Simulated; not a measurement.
Working through a single point of GaP, space group P6_3mc

With the Python package of the program (0.2.0).

Run as a notebook:

In [1]:
```python
import warnings

import dft as az
import numpy as np

TOLERANCE = 1e-08
KMESH = (6, 6, 3)
```

In [2]:
```python
warnings.simplefilter("ignore", az.DeckWarning)

vectors = np.array([
    [3.841719, 0.0, 0.0],
    [-1.920859, 3.327026, 0.0],
    [0.0, 0.0, 6.332933],
])
cell = (
    az.Lattice.of(vectors)
    .atom("Ga", [2 / 3, 1 / 3, 0.500054])
    .atom("Ga", [1 / 3, 2 / 3, 5.4e-05])
    .atom("P", [2 / 3, 1 / 3, 0.873946])
    .atom("P", [1 / 3, 2 / 3, 0.373946])
)
```

In [3]:
```python
[site.symbol for site in cell.resolved().sites]
```
Out [3]:
```text
['Ga', 'Ga', 'P', 'P']
```

In [4]:
```python
# the calculation
setup = (
    cell.calculation()
    .basis(37 * az.Ry)
    .functional(az.Functional.R2SCAN)
    .scf(tolerance=TOLERANCE)
    .occupations(az.OccupationsMethod.FIXED)  # whole-number filling, right only where there is a gap
    .pseudopotentials("paw")
    .kpoints(*KMESH)  # the mesh must be finer for metals
    .potential()  # keep the local potentials
    .cutoff_correction(900)
)
history = []
done = setup.session().plan().execute(on_event=lambda event: history.append(event["data"]["dr2_ev"]) if event["event"] == "scf_iter" else None)
data = done.report

data["n_electrons"]
```
Out [4]:
```text
36.0
```

In [5]:
```python
data["published_state_doubts"]
```
Out [5]:
```text
[]
```

In [6]:
```python
data["kweights"]
```
Out [6]:
```text
[0.009259259259259259, 0.018518518518518517, 0.05555555555555555, 0.1111111111111111,
 0.05555555555555555, 0.1111111111111111, 0.027777777777777776, 0.05555555555555555,
 0.05555555555555555, 0.1111111111111111, 0.1111111111111111, 0.2222222222222222,
 0.018518518518518517, 0.037037037037037035]
```

In [7]:
```python
print("density residual by iteration (eV):", " ".join(f"{value:.1e}" for value in history[:40]))
```
```text
density residual by iteration (eV): 3.7e-02 2.2e-03 1.3e-03 4.0e-05 2.0e-06 7.1e-08 1.7e-09
```

In [8]:
```python
energy = data["free_energy_ev"]
print("GaP: {:.6f} eV = {:.6f} Ry = {:.6f} Ha".format(energy, energy / 13.605693, energy / 27.211386))
print("Fermi level {:.4f} eV, {} k-points, {} symmetry operations".format(data["fermi_energy_ev"], data["n_kpoints"], data["n_symmetry_ops"]))
```
```text
GaP: -9100.909220 eV = -668.904496 Ry = -334.452248 Ha
Fermi level 7.0114 eV, 14 k-points, 12 symmetry operations
```

In [9]:
```python
used = data["setup"]
print("cutoffs (eV):", used["ecut_ev"], used["ecutrho_ev"], " FFT grid:", used["fft_dense"])
print("cell volume {:.3f} A^3, {} symmetry operations".format(used["cell_volume_ang3"], used["n_sym_ops"]))
```
```text
cutoffs (eV): 503.410645550778 2013.642582203112  FFT grid: [30, 30, 48]
cell volume 80.944 A^3, 12 symmetry operations
```

In [10]:
```python
v = done.potential()
line = v.v_es_ev.mean(axis=(0, 1))
print("planar mean of the electrostatic potential along the third grid axis (eV):")
np.round(line[:: max(len(line) // 12, 1)], 3)
```
```text
planar mean of the electrostatic potential along the third grid axis (eV):
```
Out [10]:
```text
array([ 1.463,  5.15 ,  9.269,  7.978,  0.171, -3.292,  1.463,  5.15 ,
        9.269,  7.978,  0.171, -3.292])
```

In [11]:
```python
print("doubts on the final state:", data["published_state_doubts"] or "none")
print("warnings:", sorted({n["data"]["kind"] for n in done.notices if n["data"].get("severity") in ("warning", "doubt")}) or "none")
```
```text
doubts on the final state: none
warnings: none
```

In [12]:
```python
# estimate of what a larger basis would gain, without a second SCF
estimate = data.get("cutoff_correction")
if estimate:
    print("towards {} eV the energy would change by {:.2f} meV/atom".format(estimate["reference_ecutwfc_ev"], 1000 * estimate["energy_ev"] / len(done.lattice.sites)))
```
```text
towards 900.0 eV the energy would change by -1.03 meV/atom
```

Notes:
- Absolute energies stand on the zero of these potentials, so only differences at equal settings mean something.
- Along an axis with an odd division the mesh misses the point at one half; a gap read on a finite mesh is an upper bound on this functional's gap.
- Semilocal gaps usually lie well under measured ones.
- With fixed filling the reported Fermi level is the top filled level among the k-points of the SCF.
- An absolute Fermi energy rests on an arbitrary zero of the periodic potential and has no direct meaning.
- This cell is a computed structure, which may not be the phase found in nature.
- Levels are Kohn-Sham eigenvalues on this mesh, without spin-orbit coupling.
- The whole script took 6.8 s on 1 thread of Arm Neoverse V2, with other jobs on the host, peak memory 0.48 GiB.

(Lines on the test bed's own set-up are left out of the output.)
